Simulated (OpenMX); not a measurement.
Wanted: the native input for an OpenMX 3.8.5 run.

* Task: single point
* Functional: PBE
* Potentials or basis: OpenMX 2013 PBE set, Pd7.0-s3p2d2, Ag7.0-s3p2d2, grid cutoff 400 Ry
* k mesh: 11 × 11 × 1
* Occupations: fermi-dirac, width 0.05 eV
* Spin: no spin polarisation
* Empty atoms: 2
* Empty atom basis: H7.0-s2p1
* Empty atom height: 2.2 Å
* Mixing scheme: rmm-diisk
* SCF threshold: 1e-08 Ha
* Solver: band
* Max SCF cycles: 100

AgPd, a slab with vacuum:

```xyz
6
Lattice="2.8239 0.0000 0.0000 -1.4119 2.4456 0.0000 0.0000 0.0000 26.5859" Properties=species:S:1:pos:R:3 pbc="T T T"
Pd    0.0000    1.6304    7.5000
Ag    1.4119    0.8152    9.8172
Pd    0.0000    0.0000   12.1344
Ag    0.0000    1.6304   14.4515
Pd    1.4119    0.8152   16.7687
Ag    0.0000    0.0000   19.0859
```

The cell isn't the ideal one: the (0 0 1) slab of AgPd, cut from the database cell, not relaxed.

The input as run:

AgPd.dat

```
System.CurrrentDirectory             ./
System.Name                          AgPd
DATA.PATH                            ./DFT_DATA13
level.of.stdout                      1
level.of.fileout                     1
Species.Number                       3
<Definition.of.Atomic.Species
  Pd  Pd7.0-s3p2d2           Pd_PBE13
  Ag  Ag7.0-s3p2d2           Ag_PBE13
  E   H7.0-s2p1              E
Definition.of.Atomic.Species>

Atoms.Number                         8
Atoms.SpeciesAndCoordinates.Unit     FRAC
<Atoms.SpeciesAndCoordinates
    1  Pd    0.3333333333    0.6666666667    0.2821045475   8.000  8.000
    2  Ag    0.6666666667    0.3333333333    0.3692627285   8.500  8.500
    3  Pd    0.0000000000    0.0000000000    0.4564209095   8.000  8.000
    4  Ag    0.3333333334    0.6666666667    0.5435790905   8.500  8.500
    5  Pd    0.6666666667    0.3333333334    0.6307372715   8.000  8.000
    6  Ag    0.0000000000    0.0000000000    0.7178954525   8.500  8.500
    7  E     0.0000000000    0.0000000000    0.8006461197   0.000  0.000
    8  E     0.3333333333    0.6666666667    0.1993538803   0.000  0.000
Atoms.SpeciesAndCoordinates>

Atoms.UnitVectors.Unit               Ang
<Atoms.UnitVectors
     2.8238856325    0.0000000000    0.0000000000
    -1.4119428162    2.4455566951    0.0000000000
     0.0000000000    0.0000000000   26.5858883368
Atoms.UnitVectors>

scf.XcType                           GGA-PBE
scf.SpinPolarization                 off
scf.ElectronicTemperature            580.226
scf.energycutoff                     400.0
scf.maxIter                          100
scf.EigenvalueSolver                 band
scf.Kgrid                            11 11 1
scf.Mixing.Type                      rmm-diisk
scf.Init.Mixing.Weight               0.05
scf.Min.Mixing.Weight                0.001
scf.Max.Mixing.Weight                0.3
scf.Mixing.History                   25
scf.Mixing.StartPulay                8
scf.criterion                        1.0e-8
MD.Type                              nomd
```

Potentials or basis: OpenMX 2013 PBE set, Pd7.0-s3p2d2, Ag7.0-s3p2d2, grid cutoff 400 Ry.

Launch:

```console
$ openmx AgPd.dat -nt 1 > AgPd.std
```

Results of the run:

```yaml
Largest_force: 0.242 eV/Å
Band_gap_on_the_k_mesh: none (metal or under the smearing width)
Mulliken_charges: Pd -0.03, -0.08, -0.09; Ag +0.09, +0.08, +0.06 e
```

Caveat: Mulliken charges move with the basis; the slab has no dipole correction and its potential slopes in the vacuum, so the work function isn't listed; the basis of atomic orbitals isn't converged, which shifts pressures, moduli and gaps.

It took 5.1 min on 1 thread of Arm Neoverse V2, on a shared host, peak memory 1.7 GiB.
